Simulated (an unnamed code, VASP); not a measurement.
**One calculation of HBr, two programs**

The input INCAR:

```
ALGO = Normal
EDIFF = 1E-6
EDIFFG = -0.01
ENCUT = 600
GGA = PE
IBRION = 2
ISIF = 3
ISMEAR = 0
LASPH = T
LCHARG = F
LREAL = F
LWAVE = F
NELM = 80
NSW = 100
PREC = Accurate
SIGMA = 0.02
```

KPOINTS

```
k-points
0
Gamma
  6 6 4
```

Contents of POSCAR:

```
HBr
1.0
    3.8226341706     -2.8611000025      0.0000000000
    3.8226341706      2.8611000025      0.0000000000
    0.0000000000      0.0000000000      5.4799909662
H Br
2 2
Direct
    0.9485791776      0.0514208224      0.6856871744
    0.0514208224      0.9485791776      0.1856871744
    0.7702377215      0.2297622785      0.4933128356
    0.2297622785      0.7702377215      0.9933128356
```

Input for the unnamed code:

```yaml
crystal:
  lattice:
    - [3.8226341706, -2.8611000025, 0.0]
    - [3.8226341706, 2.8611000025, 0.0]
    - [0.0, 0.0, 5.4799909662]
  atoms:
    - { symbol: H, position: [0.9485791776, 0.0514208224, 0.6856871744] }
    - { symbol: H, position: [0.0514208224, 0.9485791776, 0.1856871744] }
    - { symbol: Br, position: [0.7702377215, 0.2297622785, 0.4933128356] }
    - { symbol: Br, position: [0.2297622785, 0.7702377215, 0.9933128356] }
basis:
  ecutwfc: 420
kpoints:
  mp_grid: { grid: [6, 6, 4] }
hamiltonian:
  xc: pbe
scf:
  occupations: { method: gaussian, width: 0.02 }
output:
  forces: true
  stress: true
  eigenvalues: true
  write_density: true
  write_potential: true
  elf: true
  volumetric_format: npy
relax:
  adjacent_minimum: "off"
  f_tol: 0.01
  max_steps: 80
  cell: { stress_tol: 0.05 }
```

Alike in both runs: task relaxation of cell and atoms; functional PBE; k mesh 6 × 6 × 4; occupations gaussian, width 0.02 eV; no spin polarisation.

```csv
,VASP,unnamed code
version,VASP 6.6.1,unnamed code
potentials or method,"VASP PAW PBE potentials, release 64 (H, Br)","scalar-relativistic, plane waves, PAW"
plane-wave cutoff (eV),600,420
valence electrons in the cell,16,16
```

|  | VASP | unnamed code | unnamed code less VASP |
| --- | --- | --- | --- |
| gap on the k mesh at the Fermi level, each at its own relaxed structure (eV) | 4.98 | 4.98 | +0.001 |
| relaxed volume (Å³/atom) | 29.97 | 29.97 | 0.000 |
| relaxed cell length with the largest relative difference (Å) | 5.480 | 5.480 | 0.0000 |

Caveats: the relaxation stopped at its first step, so nothing moved. A hybrid or GW would open this gap; PBE tends to underestimate it. A k mesh can miss the band edges.

Cost of the runs:

- unnamed code: 14 s of wall time on 1 thread of an Arm Neoverse V1, started by `dft run input.yaml --threads 1 --pin off --max-ram 2048MiB --backend cpu --events-out ev --progress --plain --runs-dir out`.

Each time is that of a single run on a host shared with other jobs, which can slow it. The unnamed code's time covers its whole relaxation, of 2 steps. The unnamed code was a development build. These times show the scale of the cost.
